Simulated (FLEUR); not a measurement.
# SiRu (Pm-3m) in FLEUR: further runs

One crystal, SiRu, is run at these levels: PBE; tasks: single point.

Program: FLEUR MaX-R8.1 (later development tree). These are calculated values, not measurements. Logs are shortened: lines on timing, memory, paths and dates and some standing lists are left out, and cuts for length are marked.

**1. Starting point**

It takes space group Pm-3m (No. 221, cubic). Conventional cell: a = 2.916 Å, b = 2.916 Å, c = 2.916 Å, α = 90.00°, β = 90.00°, γ = 90.00°. Around Ru (site symmetry m-3m) lie 8 Si at 2.53 Å. Around Si (site symmetry m-3m) lie 8 Ru at 2.53 Å.

The cell comes from a database or a generator and needn't be the stable form of this composition.

**2. Single point, PBE**

inp.xml

```xml
<?xml version="1.0" encoding="UTF-8" standalone="no"?>
<fleurInput fleurInputVersion="0.39">
   <comment>
      SiRu                                                                                                
   </comment>
   <calculationSetup>
      <cutoffs Kmax="4.51" Gmax="14.0" GmaxXC="14.0" numbands="0"/>
      <scfLoop itmax="60" minDistance="0.00001" maxIterBroyd="15" imix="Anderson" alpha="0.05" precondParam="0.0" spinf="2.0" sdNocoIR="T"/>
      <coreElectrons ctail="T" frcor="F" kcrel="0" coretail_lmax="0"/>
      <xcFunctional name="pbe" relativisticCorrections="F"/>
      <magnetism jspins="1"/>
      <soc l_soc="F" theta="0.0" phi="0.0" spav="F"/>
      <expertModes spex="0" secvar="F"/>
      <geometryOptimization l_f="T" forcealpha="1.0" forcemix="BFGS" epsdisp="0.0005" epsforce="0.0002"/>
      <ldaU l_linMix="F" mixParam="0.05" spinf="1.0"/>
   </calculationSetup>
   <cell>
      <bzIntegration valenceElectrons="28.0" mode="hist" fermiSmearingEnergy="0.00183747">
         <kPointListSelection listName="default-1"/>
         <!-- k-points included here -->
         <xi:include xmlns:xi="http://www.w3.org/2001/XInclude" href="kpts.xml"> </xi:include>
      </bzIntegration>
      <!-- symmetry operations included here -->
      <xi:include xmlns:xi="http://www.w3.org/2001/XInclude" href="sym.xml"> </xi:include>
      <bulkLattice scale="1.0">
         <bravaisMatrix>
            <row-1>    5.5106758376538787     0.0000000000000000     0.0000000000000000</row-1>
            <row-2>    0.0000000000000000     5.5106758376538787     0.0000000000000000</row-2>
            <row-3>    0.0000000000000000     0.0000000000000000     5.5106758376538787</row-3>
         </bravaisMatrix>
      </bulkLattice>
   </cell>
   <atomSpecies>
      <species name="Ruthenium (Ru)" element="Ru" atomicNumber="44">
         <mtSphere radius="2.45" gridPoints="837" logIncrement="0.015"/>
         <atomicCutoffs lmax="10" lnonsphr="8"/>
         <electronConfig flipSpins="F">
            <coreConfig>(1s1/2) (2s1/2) (2p1/2) (2p3/2) (3s1/2) (3p1/2) (3p3/2) (3d3/2) (3d5/2)</coreConfig>
            <valenceConfig>(4s1/2) (4p1/2) (4p3/2) (5s1/2) (4d3/2) (4d5/2)</valenceConfig>
            <stateOccupation state="(5s1/2)" spinUp="0.500000" spinDown="0.500000"/>
            <stateOccupation state="(4d3/2)" spinUp="1.400000" spinDown="1.400000"/>
            <stateOccupation state="(4d5/2)" spinUp="2.100000" spinDown="2.100000"/>
         </electronConfig>
         <energyParameters s="5" p="5" d="4" f="4"/>
         <lo type="SCLO" l="0" n="4" eDeriv="0"/>
         <lo type="SCLO" l="1" n="4" eDeriv="0"/>
         <lo type="SCLO" l="1" n="4" eDeriv="1"/>
         <lo type="SCLO" l="2" n="4" eDeriv="2"/>
         <lo type="SCLO" l="3" n="4" eDeriv="2"/>
      </species>
      <species name="Silicon (Si)" element="Si" atomicNumber="14">
         <mtSphere radius="1.84" gridPoints="625" logIncrement="0.018"/>
         <atomicCutoffs lmax="8" lnonsphr="6"/>
         <electronConfig flipSpins="F">
            <coreConfig>(1s1/2)</coreConfig>
            <valenceConfig>(2s1/2) (2p1/2) (2p3/2) (3s1/2) (3p1/2) (3p3/2)</valenceConfig>
            <stateOccupation state="(3p1/2)" spinUp="0.333333" spinDown="0.333333"/>
            <stateOccupation state="(3p3/2)" spinUp="0.666667" spinDown="0.666667"/>
         </electronConfig>
         <energyParameters s="3" p="3" d="3" f="4"/>
         <lo type="SCLO" l="0" n="2" eDeriv="0"/>
         <lo type="SCLO" l="1" n="2" eDeriv="0"/>
         <lo type="SCLO" l="2" n="3" eDeriv="2"/>
         <lo type="SCLO" l="3" n="4" eDeriv="2"/>
      </species>
   </atomSpecies>
   <atomGroups>
      <atomGroup species="Ruthenium (Ru)">
         <relPos label="                   1">.0000000000 .0000000000 .0000000000</relPos>
         <force calculate="T" relaxXYZ="TTT"/>
      </atomGroup>
      <atomGroup species="Silicon (Si)">
         <relPos label="                   2">1.000/2.000 1.000/2.000 1.000/2.000</relPos>
         <force calculate="T" relaxXYZ="TTT"/>
      </atomGroup>
   </atomGroups>
   <output dos="F" band="F" slice="F">
      <checks vchk="F" cdinf="F"/>
      <bandDOS minEnergy="-.5*Htr" maxEnergy="0.5*Htr" sigma="0.015" storeEVData="T"/>
      <vacuumDOS vacdos="F" integ="F" star="F" nstars="0" locx1="0.0" locy1="0.0" locx2="0.0" locy2="0.0" nstm="0" tworkf="0.0"/>
      <unfoldingBand unfoldBand="F" supercellX="1" supercellY="1" supercellZ="1"/>
      <plotting iplot="0" polar="F">
         <plot TwoD="T" vec1="  1.0  0.0  0.0" vec2="  0.0  1.0  0.0" vec3="  0.0  0.0  1.0" zero="  0.0  0.0  0.0" file="plot"/>
      </plotting>
      <chargeDensitySlicing numkpt="0" minEigenval="0.0" maxEigenval="0.0" nnne="0" pallst="F"/>
      <specialOutput eonly="F"/>
      <moessbauerParams electricFieldGradient="T" isomerShift="T" coreHyperfine="T" valenceHyperfine="T"/>
      <magneticCircularDichroism mcd="F" energyLo="-10.0" energyUp="0.0"/>
   </output>
  <!-- We include the file relax.xml here to enable relaxations (see documentation) -->
  <xi:include xmlns:xi="http://www.w3.org/2001/XInclude" href="relax.xml"> <xi:fallback/> </xi:include>
</fleurInput>
```

crystal.txt

```
SiRu
&input cartesian=F /
2.9161240700  0.0000000000  0.0000000000
0.0000000000  2.9161240700  0.0000000000
0.0000000000  0.0000000000  2.9161240700
1.8897261246
1.0 1.0 1.0

2
44 0.0000000000  0.0000000000  0.0000000000
14 0.5000000000  0.5000000000  0.5000000000

&kpt div1=9 div2=9 div3=9 gamma=T /
```

Potentials or basis: all-electron, FLAPW.

On the command line:

```sh
inpgen -f crystal.txt -profile fastHighL
# inp.xml edited to the form shown
fleur_MPI
```

Log:

```text
Welcome to FLEUR        (www.flapw.de)
      MaX-Release 8.1          (www.max-centre.eu)

 ========== k-point set info ==========
 Selected k-point list: default-1
 k-point list type: mesh
 9 x 9 x 9
 Number of k points: 35

 ------------Calculation Setup---------------------------
 Number of MPI-tasks      :            1
 Number of PE/node        :            1
 Number of OMP-threads    :            1
 Most efficient MPI parallelization for:
           1           5           7          35
 Additional eigenvalue parallelization possible
 Number of basis functions:          350
 Approximate size of matrices (H+S) per k-point:         0.002 GB
 --------------------------------------------------------
 Iteration:     1   Distance:      16.78184829 me/bohr^3
 Iteration:     2   Distance:      14.08426244 me/bohr^3
 Iteration:     3   Distance:       6.47368177 me/bohr^3
 Iteration:     4   Distance:       4.34968154 me/bohr^3
 Iteration:     5   Distance:       1.53445463 me/bohr^3
 Iteration:     6   Distance:       1.08153549 me/bohr^3
 Iteration:     7   Distance:       0.19122128 me/bohr^3
 Iteration:     8   Distance:       0.16305092 me/bohr^3
 Iteration:     9   Distance:       0.04791203 me/bohr^3
 Iteration:    10   Distance:       0.00924516 me/bohr^3
 Iteration:    11   Distance:       0.00454397 me/bohr^3
 Iteration:    12   Distance:       0.00048101 me/bohr^3
 Iteration:    13   Distance:       0.00064749 me/bohr^3
 Iteration:    14   Distance:       0.00007932 me/bohr^3
 Iteration:    15   Distance:       0.00000363 me/bohr^3

 ********************************************************************
 Run finished successfully
 Stop message:
   Structural relaxation: Done
 ********************************************************************
```

out.xml (last iteration):

```text
<iteration numberForCurrentRun="   16" overallNumber="   16">
         <energyParameters units="Htr">
            <atomicEP atomType="1" spin="1" branch="5s" branchLowest="-2.10" branchHighest="2.20" value="0.3495993775"/>
            <atomicEP atomType="1" spin="1" branch="5p" branchLowest="-0.96" branchHighest="2.88" value="0.4709220950"/>
            <atomicEP atomType="1" spin="1" branch="4d" branchLowest="-9.34" branchHighest="0.75" value="0.4491341641"/>
            <atomicEP atomType="1" spin="1" branch="4f" branchLowest="-9.99" branchHighest="2.50" value="0.7527295210"/>
            <loAtomicEP atomType="1" spin="1" branch="4s" branchLowest="-19.71" branchHighest="-2.10" value="-2.1128253178"/>
            <loAtomicEP atomType="1" spin="1" branch="4p" branchLowest="-15.73" branchHighest="-0.96" value="-1.0157549313"/>
            <loAtomicEP atomType="1" spin="1" branch="4p" branchLowest="-15.73" branchHighest="-0.96" value="-1.0157549313"/>
            <loAtomicEP atomType="1" spin="1" branch="4d" branchLowest="-9.34" branchHighest="0.75" value="0.4463558081"/>
            <loAtomicEP atomType="1" spin="1" branch="4f" branchLowest="-9.99" branchHighest="2.50" value="0.7527311840"/>
            <atomicEP atomType="2" spin="1" branch="3s" branchLowest="-4.38" branchHighest="2.28" value="0.0698080969"/>
            <atomicEP atomType="2" spin="1" branch="3p" branchLowest="-2.76" branchHighest="2.75" value="0.2277700683"/>
            <atomicEP atomType="2" spin="1" branch="3d" branchLowest="-9.99" branchHighest="2.91" value="0.4058696311"/>
            <atomicEP atomType="2" spin="1" branch="4f" branchLowest="-9.99" branchHighest="5.82" value="0.5696586412"/>
            <loAtomicEP atomType="2" spin="1" branch="2s" branchLowest="-64.89" branchHighest="-4.38" value="-4.3922681229"/>
            <loAtomicEP atomType="2" spin="1" branch="2p" branchLowest="-9.99" branchHighest="-2.76" value="-2.7772232184"/>
            <loAtomicEP atomType="2" spin="1" branch="3d" branchLowest="-9.99" branchHighest="2.91" value="0.4058693776"/>
            <loAtomicEP atomType="2" spin="1" branch="4f" branchLowest="-9.99" branchHighest="5.82" value="0.5696614857"/>
         </energyParameters>
         <eigenvalues>
            <eigenvaluesAt spin="1" ikpt="1" k_x="0.00000000" k_y="0.00000000" k_z="0.00000000">
                      -4.3922278635       -2.7769903642       -2.7769903642       -2.7769903642       -2.1140815497
                      -1.0089949567       -1.0089949567       -1.0089949567        0.0807361227        0.3766981882
                       0.3766981882        0.5323368451        0.5323368451        0.5323368451        0.6631902201
                       0.6631902201        0.6631902201        0.9117273710        0.9117273710        0.9925453273
                       1.2541876707        1.2541876707
            </eigenvaluesAt>
            <eigenvaluesAt spin="1" ikpt="2" k_x="0.00000000" k_y="0.00000000" k_z="0.11111111">
                      -4.3922277279       -2.7770010222       -2.7769893271       -2.7769893271       -2.1139844975
                      -1.0102268548       -1.0088869700       -1.0088869700        0.0895634348        0.3770224600
                       0.3803159649        0.5151132290        0.5151132290        0.5337196380        0.6343152240
                       0.6868212781        0.6868212781        0.8903366456        0.9320319589        1.0245878788
                       1.1939227814        1.1939227814
            </eigenvaluesAt>
            <eigenvaluesAt spin="1" ikpt="3" k_x="0.00000000" k_y="0.00000000" k_z="0.22222222">
                      -4.3922268563       -2.7770234314       -2.7769872137       -2.7769872137       -2.1137383640
                      -1.0133222821       -1.0086132390       -1.0086132390        0.1151770409        0.3673191367
                       0.3900886818        0.4842121244        0.4842121244        0.5372928728        0.5950952488
                       0.7376215932        0.7376215932        0.8433685153        0.9495789091        1.1071494621
[... 24 lines left out ...]
            <state n="2" l="1" j="0.5" energy="-106.3382709843" weight="1.0000000000"/>
            <state n="2" l="1" j="1.5" energy="-101.5269439195" weight="2.0000000000"/>
            <state n="3" l="0" j="0.5" energy="-19.7105198927" weight="1.0000000000"/>
            <state n="3" l="1" j="0.5" energy="-16.2954882852" weight="1.0000000000"/>
            <state n="3" l="1" j="1.5" energy="-15.4790588171" weight="2.0000000000"/>
            <state n="3" l="2" j="1.5" energy="-9.4369334500" weight="2.0000000000"/>
            <state n="3" l="2" j="2.5" energy="-9.2778557685" weight="3.0000000000"/>
         </coreStates>
         <coreStates atomType="     2" atomicNumber=" 14" spin="1" kinEnergy="    185.6396964950" eigValSum="   -129.7862804159" lostElectrons=" 0.000000">
            <state n="1" l="0" j="0.5" energy="-64.8931402080" weight="1.0000000000"/>
         </coreStates>
         <allElectronCharges>
            <spinDependentCharge spin="1" total="58.0000000" interstitial="3.8119766" mtSpheres="54.1880234"/>
            <totalCharge value="57.9999999989"/>
         </allElectronCharges>
         <moessbauerParams unitsHFF="kG" unitsIS="e/bohr^3" unitsEFG="Htr/bohr^2">
            <coreIsomerShift atomType="1" isTotal="111215.67600">
               <shell n="1" l="0" isomerShift="98024.59407"/>
               <shell n="2" l="0" isomerShift="10953.48207"/>
               <shell n="2" l="1" isomerShift="197.20932"/>
               <shell n="3" l="0" isomerShift="2002.09992"/>
               <shell n="3" l="1" isomerShift="38.29061"/>
               <shell n="3" l="2" isomerShift="0.00000"/>
            </coreIsomerShift>
            <coreIsomerShift atomType="2" isTotal="1776.21839">
               <shell n="1" l="0" isomerShift="1776.21839"/>
            </coreIsomerShift>
            <isomerShift atomType="1" nucleusRadius="0.0001100" averageDensity="111587.30336"/>
            <isomerShift atomType="2" nucleusRadius="0.0000718" averageDensity="1909.22853"/>
            <electricFieldGradient atomType="1" VXX="0.00000" VYY="0.00000" VZZ="0.00000" asymParam="0.00000">
            </electricFieldGradient>
            <electricFieldGradient atomType="2" VXX="0.00000" VYY="0.00000" VZZ="0.00000" asymParam="0.00000">
            </electricFieldGradient>
         </moessbauerParams>
         <totalEnergy                                    value="    -4821.9417698392" units="Htr">
            <sumOfEigenvalues                            value="    -2847.3677554462">
               <coreElectrons value="-2816.3662101989"/>
               <valenceElectrons value="-31.0015452473"/>
            </sumOfEigenvalues>
            <densityCoulombPotentialIntegral value="-7652.1150710800"/>
            <densityEffectivePotentialIntegral value="-7853.8263465792"/>
            <chargeDenXCDenIntegral value="-154.8829305421"/>
            <FockExchangeEnergyValence value="0.0000000000"/>
            <FockExchangeEnergyCore value="0.0000000000"/>
            <atomTypeDependentContributions atomType="1">
               <electronNucleiInteractionDifferentMTs value="5475.3593945683"/>
               <MadelungTerm value="-21.0354372585"/>
            </atomTypeDependentContributions>
            <atomTypeDependentContributions atomType="2">
               <electronNucleiInteractionDifferentMTs value="339.3810034975"/>
               <MadelungTerm value="-11.6840595657"/>
            </atomTypeDependentContributions>
            <tkbTimesEntropy value="0.0001131457"/>
            <freeEnergy value="-4821.9418829849"/>
            <extrapolationTo0K value="-4821.9418264120"/>
         </totalEnergy>
         <totalForcesOnRepresentativeAtoms units="Htr/bohr">
            <forceTotal atomType="1" x="0.000000" y="0.000000" z="0.000000" F_x="0.00000000" F_y="0.00000000" F_z="0.00000000"/>
            <forceTotal atomType="2" x="2.755338" y="2.755338" z="2.755338" F_x="0.00000000" F_y="0.00000000" F_z="0.00000000"/>
         </totalForcesOnRepresentativeAtoms>
      </iteration>
```

It took 54 s on 1 thread of Intel Xeon Platinum 8375C at 2.90GHz (Ice Lake), shared host; peak memory 0.07 GiB.

Results:

* Free energy: -131211.7230 eV
* Band gap on the k mesh: none (metal or under the smearing width)
* Valence electrons inside the program's atomic spheres: Ru 14.83; Si 9.36 (radii Ru 2.45, Si 1.84 bohr)

Core levels (eV from the Fermi level):
| atom | levels |
| --- | --- |
| 1 Ru | 1s1/2 -21922.9, 2s1/2 -3148.7, 2p1/2 -2909.1, 2p3/2 -2778.2, 3s1/2 -551.8, 3p1/2 -458.9, 3p3/2 -436.7, 3d3/2 -272.3, 3d5/2 -267.9 |
| 2 Si | 1s1/2 -1781.3 |

**3. Single point, PBE (atoms moved at random, drawn with an rms of 0.05 Å)**

Edit inp.xml of step 2 so:

```diff
@@ -34,3 +34,3 @@
       <species name="Ruthenium (Ru)" element="Ru" atomicNumber="44">
-         <mtSphere radius="2.45" gridPoints="837" logIncrement="0.015"/>
+         <mtSphere radius="2.45" gridPoints="811" logIncrement="0.016"/>
          <atomicCutoffs lmax="10" lnonsphr="8"/>
@@ -51,3 +51,3 @@
       <species name="Silicon (Si)" element="Si" atomicNumber="14">
-         <mtSphere radius="1.84" gridPoints="625" logIncrement="0.018"/>
+         <mtSphere radius="1.84" gridPoints="609" logIncrement="0.019"/>
          <atomicCutoffs lmax="8" lnonsphr="6"/>
@@ -68,3 +68,3 @@
       <atomGroup species="Ruthenium (Ru)">
-         <relPos label="                   1">.0000000000 .0000000000 .0000000000</relPos>
+         <relPos label="                   1">-.0067620000 -.0127270000 -.0075110000</relPos>
          <force calculate="T" relaxXYZ="TTT"/>
@@ -72,3 +72,3 @@
       <atomGroup species="Silicon (Si)">
-         <relPos label="                   2">1.000/2.000 1.000/2.000 1.000/2.000</relPos>
+         <relPos label="                   2">.4961870000 -.4872810000 -.4902590000</relPos>
          <force calculate="T" relaxXYZ="TTT"/>
```

Edit crystal.txt of step 2 so:

```diff
@@ -9,4 +9,4 @@
 2
-44 0.0000000000  0.0000000000  0.0000000000
-14 0.5000000000  0.5000000000  0.5000000000
+44 -0.0067620000  -0.0127270000  -0.0075110000
+14 0.4961870000  0.5127190000  0.5097410000
```

Potentials or basis: all-electron, FLAPW.

On the command line:

```sh
inpgen -f crystal.txt -profile fastHighL
# inp.xml edited to the form shown
fleur_MPI
```

Run time: 15 min. Hardware: 1 thread of Intel Xeon Platinum 8375C at 2.90GHz (Ice Lake), shared host; peak memory 0.21 GiB.

Results (log left out):

```yaml
Free_energy: -131211.7024 eV
Largest_force: 0.461 eV/Å
Band_gap_on_the_k_mesh: none (metal or under the smearing width)
Valence_electrons_inside_the_program's_atomic_spheres: Ru 14.83; Si 9.37 (radii Ru 2.45, Si 1.84 bohr)
```

Forces on the atoms (eV/Å):
```
Ru   0.044  0.379  0.259
Si  -0.044 -0.379 -0.259
```

Levels at points of the mesh, in eV from the Fermi level:
```csv
k point,band 11,band 12,band 13,band 14,band 15,band 16,band 17,band 18
"(0.00, 0.00, 0.00)",-5.25,-1.03,-1.01,-0.99,2.59,2.59,2.61,9.31
```

Core levels (eV from the Fermi level):
```
atom                                                                                                                             levels
1 Ru  1s1/2 -21922.9, 2s1/2 -3148.7, 2p1/2 -2909.1, 2p3/2 -2778.2, 3s1/2 -551.8, 3p1/2 -458.9, 3p3/2 -436.7, 3d3/2 -272.3, 3d5/2 -267.9
2 Si                                                                                                                      1s1/2 -1781.3
```
